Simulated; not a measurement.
HfS2:

```xyz
3
Lattice="3.6397 0.0000 0.0000 -1.8198 3.1520 0.0000 0.0000 0.0000 6.0556" Properties=species:S:1:pos:R:3 pbc="T T T"
Hf    0.0000    0.0000    0.0000
S     0.0000    2.1014    1.4294
S     1.8198    1.0507    4.6262
```

The cell is a database's computed one.

Base run:

| Item | Value |
| --- | --- |
| Program | unnamed code |
| Functional | LDA |
| Potentials or basis | all-electron LAPW, scalar-relativistic |
| Cutoff | 234 eV (chosen from the basis error) |
| Basis error allowed | 0.002 eV/atom |
| k mesh | 8 × 8 × 5 |
| Occupations | fermi-dirac, width 0.05 eV |
| Spin | no spin polarisation |

Its results: band gap on the k mesh 1.04 eV, indirect (least direct gap 1.76 eV); pressure -3.9 GPa; largest force 0.206 eV/Å.

The run is repeated on the same cell with these changes: functional from LDA to PBEsol. What comes out?

Band gap on the k mesh 1.11 eV, indirect (least direct gap 1.84 eV); pressure -1.4 GPa; largest force 0.011 eV/Å.

PBEsol binds less tightly than LDA, so the same cell stands under more pressure.

Caveats: spin-orbit coupling is left out, which moves the levels of the heavy elements; this functional lacks dispersion, which binds the layers, so the pressure and a relaxed spacing across them are unreliable (some runs).

Wall times with 3 atoms in the input: LDA band structure, 16 s; PBEsol band structure, 16 s. They ran on 2 threads of Arm Neoverse V1. Launch command: `dft run input.yaml --threads 2 --pin off --max-ram 6144MiB --backend cpu --events-out ev --progress --plain --runs-dir out`. The times give a sense of scale, and aren't a controlled comparison. The hosts were shared with other jobs. The program was a development build.
